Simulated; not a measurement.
La₂NiO₄

Level of theory: DFT, PBE, scalar-relativistic, collinear spin; plane waves to 420 eV with PAW datasets, 10×10×10 k-mesh, Gaussian smearing of 0.05 eV; PAW files: the program's generated set soft_2.

```
La Ni O
1.0
    -1.92565    1.92565    6.39363
     1.92565   -1.92565    6.39363
     1.92565    1.92565   -6.39363
La Ni O
2 1 4
Cartesian
  0.0000 0.0000 4.6447
  0.0000 0.0000 8.1425
  0.0000 0.0000 0.0000
  0.0000 1.9257 0.0000
  1.9257 0.0000 0.0000
  0.0000 0.0000 2.3060
  0.0000 0.0000 10.4812
```

The chain of runs began from a cell as deposited in COD, expanded in volume.

Magnetic state: ferromagnetic, site spin moments Ni 0.96; O 0.07 μB.

Cell and atoms are those of this level's equilibrium.

The cell has space group I4/mmm (read at 0.01 Å). In it the stress is -0.02, -0.02, 0.00, 0.00, 0.00, 0.00 GPa and the largest force component 0.001 eV/Å. Each change below starts from this cell, without further relaxation. Stress is in GPa, positive in compression, in the order xx, yy, zz, yz, xz, xy; energies are counted from the cell above and are free energies with the smearing's entropy, which match forces and stress in a metal.

Problem. What happens when atom 1 (La) is moved by 0.08 Å along x?

Solution. The energy changes by 9.4 meV per cell, and the force on it along the shift is -0.237 eV/Å (−F/u = 2.96 eV/Å²). Stress: 0.11, 0.06, 0.14, 0.00, 0.07, 0.00.
```tsv
atom	Fx (eV/Å)	Fy	Fz
La1	-0.237	0.000	-0.017
La2	0.033	0.000	-0.009
Ni3	0.102	0.000	0.009
O4	0.094	0.000	0.020
O5	0.024	0.000	0.005
O6	0.066	0.000	-0.007
O7	-0.081	0.000	-0.001
```
In a harmonic crystal the energy would rise by −½F·u = ½ × 2.96 × 0.08² eV = 9.5 meV, which matches.

Problem. All atoms and the cell are disturbed at random:
```xyz
7
Lattice="-1.8515 1.8367 6.4071 1.9058 -1.9216 6.4490 1.9198 1.9899 -6.4326" Properties=species:S:1:pos:R:3 pbc="T T T"
La    0.0575   -0.0278    4.7347
La    0.0468   -0.0409    8.1533
Ni    0.0087   -0.0694    0.0117
O    -0.0237    1.9345   -0.0117
O     1.9310    0.0570   -0.0100
O    -0.0138   -0.0004    2.2563
O     0.0490   -0.0753   10.5733
```
Give the energy change, the stress and the forces.

Solution. 202.0 meV per cell; stress 1.37, 2.39, 0.61, 0.95, -0.58, -1.31 GPa. Spin moments: Ni 0.65; O 0.07 μB.
```tsv
atom	Fx (eV/Å)	Fy	Fz
La1	-0.190	-0.058	-1.261
La2	-0.071	-0.096	1.034
Ni3	0.121	1.977	-0.017
O4	0.425	-1.630	0.028
O5	-0.359	-0.118	0.083
O6	0.105	-0.088	0.344
O7	-0.031	0.013	-0.211
```

Problem. All atoms and the cell are disturbed at random:
```
CELL_PARAMETERS angstrom
-2.00470 1.97513 6.34582
1.93522 -1.93081 6.31154
1.99183 1.91794 -6.33247
ATOMIC_POSITIONS crystal
La 0.36636 0.35763 0.98804
La 0.63873 0.62259 0.99931
Ni 0.98694 0.00823 0.99000
O 0.50029 0.99294 0.48983
O 0.00777 0.51572 0.52047
O 0.18662 0.18949 0.01774
O 0.81328 0.81339 0.99462
```
Give the energy change, the stress and the forces.

Solution. 221.0 meV per cell; stress -3.33, -1.54, -0.75, -0.42, 0.86, 0.29 GPa.
```tsv
atom	Fx (eV/Å)	Fy	Fz
La1	0.133	0.026	-1.602
La2	0.045	-0.202	1.628
Ni3	0.180	1.175	0.020
O4	0.204	-0.667	-0.280
O5	-0.705	-0.200	-0.252
O6	-0.018	-0.146	0.034
O7	0.161	0.015	0.452
```

3 further changes ended in another electronic state and are left out.

For elements this heavy, spin–orbit coupling would shift levels and gaps; it isn't included here. The run wasn't fully tested for a lower electronic state. Site moments are of spin, integrated over atomic spheres. Compounds of this kind are often insulators, Mott or charge-transfer ones with an open 3d shell, so the metal found may come from the functional, which lacks a U or exact exchange, or from the structure. Only parallel moments were tried, so the real magnetic order may be another.

Run times: 4 timed runs behind this (inputs of 7 atoms) took 24 to 66 s of wall time each, on 4 threads of AMD EPYC 9R45 (Zen 5). Launch command: `dft run input.yaml --threads 4 --pin off --max-ram 8192MiB --backend cpu --events-out ev --progress --plain --runs-dir out`. The hosts were shared, and the program was a development build.
